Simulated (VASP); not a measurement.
# CdSiP2 (I-42d) in VASP: a series of runs

The runs below take CdSiP2 through density of states, with RPBE, LDA.

Everything below comes from runs of VASP 6.6.1. Logs are shortened: lines on timing, memory, paths and dates and some standing lists are left out, and cuts for length are marked.

## (1) The cell of the first run

It takes space group I-42d (No. 122, tetragonal). Conventional cell: a = 5.687 Å, b = 5.687 Å, c = 10.497 Å, α = 90.00°, β = 90.00°, γ = 90.00°. Within 3.4 Å of Cd (site symmetry -4) lie 4 P at 2.57 Å. P (site symmetry 2) has 2 Si at 2.25 Å and 2 Cd at 2.57 Å within 3.0 Å. Si (site symmetry -4) has 4 P at 2.25 Å within 3.0 Å.

## (2) Density of states, RPBE

Input file POSCAR:

```
CdSiP2
1.0
   -2.8436137418      2.8436137418      5.2485579018
    2.8436137418     -2.8436137418      5.2485579018
    2.8436137418      2.8436137418     -5.2485579018
Cd P Si
2 4 2
Direct
    0.0000000000      0.0000000000      0.0000000000
    0.7500000000      0.2500000000      0.5000000000
    0.5781283000      0.1250000000      0.9531283000
    0.3750000000      0.4218717000      0.5468717000
    0.1718717000      0.6250000000      0.0468717000
    0.8750000000      0.8281283000      0.4531283000
    0.2500000000      0.7500000000      0.5000000000
    0.5000000000      0.5000000000      0.0000000000
```

Input file INCAR.step1:

```
SYSTEM = CdSiP2
ALGO     = Normal         ! electronic algorithm
EDIFF    = 1E-6           ! SCF threshold, eV
ENCUT    = 400            ! plane-wave cutoff, eV
GGA      = RP             ! functional
GGA_COMPAT= .FALSE.      
ISIF     = 2              ! what is computed and relaxed
ISMEAR   = -1             ! smearing method
LASPH    = .TRUE.         ! aspherical terms in the spheres
LCHARG   = .TRUE.         ! write CHGCAR
LORBIT   = 11             ! projections on sites
LREAL    = .FALSE.        ! projectors in reciprocal space
LWAVE    = .FALSE.        ! write WAVECAR
NBANDS   = 36             ! bands
NEDOS    = 2001           ! points of the DOS
NELM     = 120            ! most SCF steps
PREC     = Accurate       ! precision mode
SIGMA    = 0.02           ! smearing width, eV
```

Input file KPOINTS.step1:

```
k-points
0
G
  6 6 6
  0 0 0
```

Input file INCAR.step2:

```
SYSTEM = CdSiP2
ALGO     = Normal         ! electronic algorithm
EDIFF    = 1E-6           ! SCF threshold, eV
ENCUT    = 400            ! plane-wave cutoff, eV
GGA      = RP             ! functional
GGA_COMPAT= .FALSE.      
ICHARG   = 11             ! starting density
ISIF     = 2              ! what is computed and relaxed
ISMEAR   = -5             ! smearing method
LASPH    = .TRUE.         ! aspherical terms in the spheres
LCHARG   = .FALSE.        ! write CHGCAR
LORBIT   = 10             ! projections on sites
LREAL    = .FALSE.        ! projectors in reciprocal space
LWAVE    = .FALSE.        ! write WAVECAR
NBANDS   = 36             ! bands
NEDOS    = 2001           ! points of the DOS
NELM     = 120            ! most SCF steps
PREC     = Accurate       ! precision mode
SIGMA    = 0.02           ! smearing width, eV
```

Input file KPOINTS.step2:

```
k-points
0
G
  9 9 9
  0 0 0
```

Potentials or basis: VASP PAW PBE potentials, release 64 (Cd, P, Si).

On the command line:

```bash
$ cat potpaw_PBE.64/Cd/POTCAR potpaw_PBE.64/P/POTCAR potpaw_PBE.64/Si/POTCAR > POTCAR
$ cp INCAR.step1 INCAR
$ cp KPOINTS.step1 KPOINTS
$ mpirun -np 1 vasp_std > vasp.out
$ cp INCAR.step2 INCAR
$ cp KPOINTS.step2 KPOINTS
$ mpirun -np 1 vasp_std > vasp.out
```

OUTCAR:

```text
SYSTEM = CdSiP2
   EDIFF = 1E-6
   ENCUT = 400
   GGA = RP
   ICHARG = 11
   ISIF = 2
   ISMEAR = -5
   LASPH = .TRUE.
   LORBIT = 10
   LREAL = .FALSE.
   NELM = 120
   PREC = Accurate

 ion  position               nearest neighbor table
   1  0.000  0.000  0.000-   5 2.57   6 2.57   4 2.57   3 2.57
   2  0.750  0.250  0.500-   4 2.57   3 2.57   6 2.57   5 2.57
   3  0.578  0.125  0.953-   7 2.25   8 2.25   2 2.57   1 2.57
   4  0.375  0.422  0.547-   7 2.25   8 2.25   2 2.57   1 2.57
   5  0.172  0.625  0.047-   7 2.25   8 2.25   1 2.57   2 2.57
   6  0.875  0.828  0.453-   7 2.25   8 2.25   1 2.57   2 2.57
   7  0.250  0.750  0.500-   3 2.25   4 2.25   5 2.25   6 2.25
   8  0.500  0.500  0.000-   3 2.25   4 2.25   5 2.25   6 2.25

  LATTYP: Found a body centered tetragonal cell.
 ALAT       =     5.6872274836
 C/A-ratio  =     1.8457351730

  Lattice vectors:

 A1 = (  -2.8436137418,   2.8436137418,   5.2485579018)
 A2 = (   2.8436137418,  -2.8436137418,   5.2485579018)
 A3 = (   2.8436137418,   2.8436137418,  -5.2485579018)

Analysis of symmetry for initial positions (statically):
=====================================================================
 Subroutine PRICEL returns:
 Original cell was already a primitive cell.

 Routine SETGRP: Setting up the symmetry group for a
 body centered tetragonal supercell.

 Subroutine GETGRP returns: Found  8 space group operations
 (whereof  4 operations were pure point group operations)
 out of a pool of 16 trial point group operations.

The static configuration has the point symmetry S_4 .
 The point group associated with its full space group is D_2d.

Analysis of symmetry for dynamics (positions and initial velocities):
=====================================================================
 Subroutine PRICEL returns:
 Original cell was already a primitive cell.

 Routine SETGRP: Setting up the symmetry group for a
 body centered tetragonal supercell.

 Subroutine GETGRP returns: Found  8 space group operations
 (whereof  4 operations were pure point group operations)
 out of a pool of 16 trial point group operations.

The dynamic configuration has the point symmetry S_4 .
 The point group associated with its full space group is D_2d.

 Subroutine INISYM returns: Found  8 space group operations
 (whereof  4 operations are pure point group operations),
 and found     1 'primitive' translations

[... 127 lines left out ...]
     AMIX     =   0.40;   BMIX     =  1.00
     AMIX_MAG =   1.60;   BMIX_MAG =  1.00
  volume/ion in A,a.u.               =      21.22       143.20
  Fermi-wavevector in a.u.,A,eV,Ry     =   1.103559  2.085424 16.569752  1.217842
  Thomas-Fermi vector in A             =   2.240019
   LORBIT       =     10    0 simple, 1 ext, 2 COOP (PROOUT), +10 PAW based schemes
   GGA     = RP    functional components
   LHFCALC =     F    Hartree Fock is set to
   AEXX    =    0.0000 exact exchange contribution
   IVDW    =     0    specifies the selected vdW correction
   LEPSILON=     F    determine dielectric tensor
   LRPA    =     F    only Hartree local field effects (RPA)
 non-spin polarized calculation
 Fermi weights with tetrahedron method with Bloechl corrections
  energy-cutoff  :      400.00
  volume of cell :      169.76
 maximum number of plane-waves:      3109
 NGX is ok and might be reduce to    48

 number of electron      51.9999997 magnetization

 Free energy of the ion-electron system (eV)
  ---------------------------------------------------
  ext. energy  EPLUGINS =         0.00000000
  ---------------------------------------------------
  free energy    TOTEN  =       -32.93117041 eV

  energy without entropy =      -32.93117041  energy(sigma->0) =      -32.93117041

 E-fermi :   4.0865     XC(G=0):  -9.4775

 val. band max:        4.0854626886   @ k =   0.0000   0.0000   0.0000
 cond. band min:       5.5509337796   @ k =   0.0000   0.0000   0.0000
 fundamental gap:      1.4654710910
 Fermi energy:         4.0865347291

 k-point     1 :       0.0000    0.0000    0.0000
  band No.  band energies     occupation
      1      -8.5678      2.00000
      2      -6.0722      2.00000
      3      -6.0562      2.00000
      4      -6.0562      2.00000
      5      -4.6155      2.00000
      6      -4.0348      2.00000
[... 925 lines left out ...]
     35       9.6993      0.00000
     36       9.8090      0.00000

 [... further k-points ...]

------------------------ aborting loop because EDIFF is reached ----------------------------------------

  FORCE on cell =-STRESS in cart. coord.  units (eV):
  Direction    XX          YY          ZZ          XY          YZ          ZX
  --------------------------------------------------------------------------------------
  -------------------------------------------------------------------------------------
  Total        3.7018951      3.7018951      3.3781822      0.0000000      0.0000000      0.0000000
  in kB       34.9376345     34.9376345     31.8825065      0.0000000      0.0000000      0.0000000
  external PRESSURE =      33.9192585 kB  Pullay stress =       0.0000000 kB

 VOLUME and BASIS-vectors are now :
 -----------------------------------------------------------------------------
  energy-cutoff  :      400.00
  volume of cell :      169.76
      direct lattice vectors                 reciprocal lattice vectors
    -2.843613742  2.843613742  5.248557902     0.000000000  0.175832601  0.095264263
     2.843613742 -2.843613742  5.248557902     0.175832601  0.000000000  0.095264263
     2.843613742  2.843613742 -5.248557902     0.175832601  0.175832601  0.000000000

 POSITION                                       TOTAL-FORCE (eV/Angst)
 -----------------------------------------------------------------------------------
      0.00000      0.00000      0.00000         0.000000      0.000000     -0.000000
      0.00000      2.84361      2.62428         0.000000      0.000000     -0.000000
      1.42181      3.99885     -1.31214         0.000000      0.000333     -0.000000
      1.68838      1.42181      1.31214        -0.000333      0.000000      0.000000
      1.42181     -1.15524      3.93642         0.000000     -0.000333      0.000000
      1.15524      1.42181      6.56070         0.000333      0.000000     -0.000000
      2.84361      0.00000      2.62428         0.000000      0.000000      0.000000
      0.00000      0.00000      5.24856         0.000000      0.000000      0.000000
 -----------------------------------------------------------------------------------
    total drift:                               -0.000001     -0.000001     -0.000001

  FREE ENERGIE OF THE ION-ELECTRON SYSTEM (eV)
  ---------------------------------------------------
  free  energy   TOTEN  =       -32.9311704059 eV

  energy  without entropy=      -32.9311704059  energy(sigma->0) =      -32.93117041

 total charge

# of ion       s       p       d       tot
------------------------------------------
    1        0.473   0.369   9.515  10.357
    2        0.473   0.369   9.515  10.357
    3        1.024   1.532   0.000   2.555
    4        1.024   1.532   0.000   2.555
    5        1.024   1.532   0.000   2.555
    6        1.024   1.532   0.000   2.555
    7        0.734   0.869   0.000   1.603
    8        0.734   0.869   0.000   1.603
--------------------------------------------------
tot          6.507   8.603  19.031  34.141
```

OSZICAR.step1:

```text
N       E                     dE             d eps       ncg     rms          rms(c)
DAV:   1     0.238613479177E+03    0.23861E+03   -0.20412E+04  2168   0.104E+03
DAV:   2    -0.207245889698E+02   -0.25934E+03   -0.24972E+03  2496   0.258E+02
DAV:   3    -0.342758764331E+02   -0.13551E+02   -0.13458E+02  2672   0.589E+01
DAV:   4    -0.344406174357E+02   -0.16474E+00   -0.16452E+00  2612   0.653E+00
DAV:   5    -0.344437562042E+02   -0.31388E-02   -0.31382E-02  2616   0.869E-01    0.140E+01
DAV:   6    -0.330381921049E+02    0.14056E+01   -0.25583E+00  2488   0.157E+01    0.997E+00
DAV:   7    -0.329285028881E+02    0.10969E+00   -0.16220E+00  2448   0.594E+00    0.396E+00
DAV:   8    -0.329283617120E+02    0.14118E-03   -0.19181E-01  2420   0.401E+00    0.127E+00
DAV:   9    -0.329303432960E+02   -0.19816E-02   -0.23767E-02  2532   0.172E+00    0.239E-01
DAV:  10    -0.329300249115E+02    0.31838E-03   -0.38649E-03  2500   0.572E-01    0.123E-01
DAV:  11    -0.329305410204E+02   -0.51611E-03   -0.21574E-03  2456   0.291E-01    0.689E-02
DAV:  12    -0.329305192727E+02    0.21748E-04   -0.28202E-04  2460   0.160E-01    0.554E-02
DAV:  13    -0.329305648898E+02   -0.45617E-04   -0.98255E-05  2352   0.592E-02    0.296E-02
DAV:  14    -0.329305566364E+02    0.82534E-05   -0.27038E-05  2680   0.590E-02    0.473E-03
DAV:  15    -0.329305577367E+02   -0.11003E-05   -0.86218E-06  2352   0.160E-02    0.444E-03
DAV:  16    -0.329305574818E+02    0.25488E-06   -0.57591E-07  1360   0.660E-03
   1 F= -.32930557E+02 E0= -.32930557E+02  d E =-.366179E-10
```

It took 5.9 min on 1 thread of Intel Xeon Platinum 8488C (Sapphire Rapids), shared host; peak memory 0.47 GiB.

Results:

* Valence electrons inside the program's atomic spheres: Cd 10.36; P 2.56; Si 1.60

Caveat: the PAW data sets were made with another functional, which shifts forces and pressure a little.

## (3) Density of states, LDA

POSCAR is that of step 2.

Input file INCAR.step1:

```
SYSTEM = CdSiP2
PREC     = Accurate       ! precision mode
ENCUT    = 400            ! plane-wave cutoff, eV
EDIFF    = 1E-6           ! SCF threshold, eV
ISMEAR   = -1             ! smearing method
SIGMA    = 0.02           ! smearing width, eV
LREAL    = .FALSE.        ! projectors in reciprocal space
LASPH    = .TRUE.         ! aspherical terms in the spheres
NELM     = 120            ! most SCF steps
ALGO     = Normal         ! electronic algorithm
ISIF     = 2              ! what is computed and relaxed
LWAVE    = .FALSE.        ! write WAVECAR
LCHARG   = .TRUE.         ! write CHGCAR
GGA      = CA             ! functional
NBANDS   = 36             ! bands
GGA_COMPAT= .FALSE.      
NEDOS    = 2001           ! points of the DOS
LORBIT   = 11             ! projections on sites
```

Input file KPOINTS.step1:

```
Automatic mesh
0
G
  6 6 6
  0 0 0
```

Input file INCAR.step2:

```
SYSTEM = CdSiP2
PREC     = Accurate       ! precision mode
ENCUT    = 400            ! plane-wave cutoff, eV
EDIFF    = 1E-6           ! SCF threshold, eV
ISMEAR   = -5             ! smearing method
SIGMA    = 0.02           ! smearing width, eV
LREAL    = .FALSE.        ! projectors in reciprocal space
LASPH    = .TRUE.         ! aspherical terms in the spheres
NELM     = 120            ! most SCF steps
ALGO     = Normal         ! electronic algorithm
ISIF     = 2              ! what is computed and relaxed
LWAVE    = .FALSE.        ! write WAVECAR
LCHARG   = .FALSE.        ! write CHGCAR
GGA      = CA             ! functional
LORBIT   = 10             ! projections on sites
NBANDS   = 36             ! bands
NEDOS    = 2001           ! points of the DOS
ICHARG   = 11             ! starting density
GGA_COMPAT= .FALSE.
```

Input file KPOINTS.step2:

```
Automatic mesh
0
G
  9 9 9
  0 0 0
```

Potentials or basis: VASP PAW LDA potentials, release 64 (Cd, P, Si).

On the command line:

```bash
$ cat potpaw_LDA.64/Cd/POTCAR potpaw_LDA.64/P/POTCAR potpaw_LDA.64/Si/POTCAR > POTCAR
$ cp INCAR.step1 INCAR
$ cp KPOINTS.step1 KPOINTS
$ mpirun -np 1 vasp_std > vasp.out
$ cp INCAR.step2 INCAR
$ cp KPOINTS.step2 KPOINTS
$ mpirun -np 1 vasp_std > vasp.out
```

It took 6.1 min on 1 thread of Intel Xeon Platinum 8488C (Sapphire Rapids), shared host; peak memory 0.41 GiB.

Results (log left out):

```
Valence electrons inside the program's atomic spheres : Cd 10.37; P 2.54; Si 1.62
```

Levels at points of the mesh, in eV from the valence-band top:
| k point | band 23 | band 24 | band 25 | band 26 | band 27 | band 28 | band 29 | band 30 |
| --- | --- | --- | --- | --- | --- | --- | --- | --- |
| (0.00, 0.00, 0.00) | -1.94 | -0.26 | -0.26 | 0.00 | 1.26 | 1.80 | 1.86 | 3.27 |
